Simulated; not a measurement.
A plane-wave DFT run (scalar-relativistic PAW potentials unless the input names others): input and command.

```yaml
crystal:
  lattice:
    - [0.0, 2.5055830895, 2.6605676105]
    - [2.5055830895, 0.0, 2.6605676105]
    - [2.5055830895, 2.5055830895, 0.0]
  atoms:
    - { symbol: Zr, position: [0.0, 0.0, 0.0] }
    - { symbol: S, position: [0.5, 0.5, 0.5] }
basis:
  ecutwfc: 420
kpoints:
  mp_grid: { grid: [20, 20, 20] }
hamiltonian:
  xc: pbesol
scf:
  occupations: { method: gaussian, width: 1.0 }
  max_iter: 100
output:
  forces: true
  eigenvalues: true
  stress: true
```

```bash
dft run input.yaml --threads 2 --pin off --max-ram 5120MiB --backend cpu --events-out ev --progress --plain --runs-dir out
```

Abridged log:
```
Basis set: ecut = 420 eV, 641 PW (Γ), exchange–correlation on 50×50×48 points (8 copies of the dense FFT grid, shifted against one another)
Bands: 14, of which v1, the nominal top of the filled ones, is band 9 counted from 1 (8 counted from 0)
Symmetry: 16 space group operations
k-points: 641 of 8000
SCF iter   1: F=—  HF=-5016.812944 eV  |F-HF|=—  |Δ(HF+E_count)|=         —  Δρ=3.82e-3  dr2=5.44e-3  ethr=1.77e-3  ⟨swp⟩=5.2  Hψ=45246  notcnv=0
SCF iter   2: F=—  HF=-5016.809980 eV  |F-HF|=—  |Δ(HF+E_count)|=   2.96e-3  Δρ=2.21e-3  dr2=1.56e-3  ethr=3.02e-5  ⟨swp⟩=1.6  Hψ=14763  notcnv=0
SCF iter   3: F=—  HF=-5016.809695 eV  |F-HF|=—  |Δ(HF+E_count)|=   2.85e-4  Δρ=2.80e-4  dr2=1.81e-5  ethr=8.68e-6  ⟨swp⟩=2.6  Hψ=14325  notcnv=0
SCF iter   4: F=—  HF=-5016.809695 eV  |F-HF|=—  |Δ(HF+E_count)|=   1.71e-7  Δρ=1.05e-4  dr2=2.52e-6  ethr=1.00e-7  ⟨swp⟩=1.4  Hψ=9876  notcnv=0
SCF iter   5: F=-5016.809695 eV  HF=-5016.809695 eV  |F-HF|=7.75e-9  |Δ(HF+E_count)|=   1.46e-7  Δρ=1.61e-5  dr2=8.76e-8  ethr=1.40e-8  ⟨swp⟩=2.0  Hψ=13978  notcnv=0
SCF iter   6: F=-5016.809695 eV  HF=-5016.809695 eV  |F-HF|=5.73e-10  |Δ(HF+E_count)|=  6.03e-10  Δρ=2.70e-6  dr2=2.26e-9  ethr=4.87e-10  ⟨swp⟩=2.6  Hψ=31662  notcnv=0
SCF 1 converged in 6 iterations: F = -5016.809695 eV  dr2 = 2.26e-9
SCF converged after 6 iterations
Free energy (F): -5016.809695 eV
Harris-Foulkes:  -5016.809695 eV  (|F-HF|=5.73e-10)
Internal energy: -5016.209859 eV  (E = F + TS)
E sigma→0 (E₀):  -5016.509777 eV
Entropy (-TS):   -0.599836 eV (-299.918 meV/atom)
Fermi energy:    15.704857 eV
--- Forces (eV/Å), atoms counted from 1 ---
  atom   1  Zr     0.00000000     0.00000000     0.00000000
  atom   2  S      0.00000000     0.00000000     0.00000000
--- Stress (GPa, compression-positive) ---
       14.593804       0.000000       0.000000
        0.000000      14.593804       0.000000
        0.000000       0.000000      -3.999449
  P = ⅓ Tr σ = 8.3961 GPa (83.961 kbar)
```

Problem. Find the fault.

Solution. The fault is a smearing of electronvolts (scf.occupations: {"method": "gaussian", "width": 0.15} → {"method": "gaussian", "width": 1.0}, the first being the value of the sound run). Setting it back cures it. The run converged all the same, with an energy at zero smearing 1.20 meV/atom below the reference's, pressure 8.40 GPa, largest force 0.000 eV/Å, no gap on the mesh, so convergence alone doesn't show that an input is right. A reference run from the same start on usual settings converged with pressure 6.49 GPa, largest force 0.000 eV/Å, no gap on the mesh.

The run took 9.9 s on 2 threads of Intel(R) Xeon(R) Processor @ 2.70GHz, on a shared host, peak memory 0.57 GiB.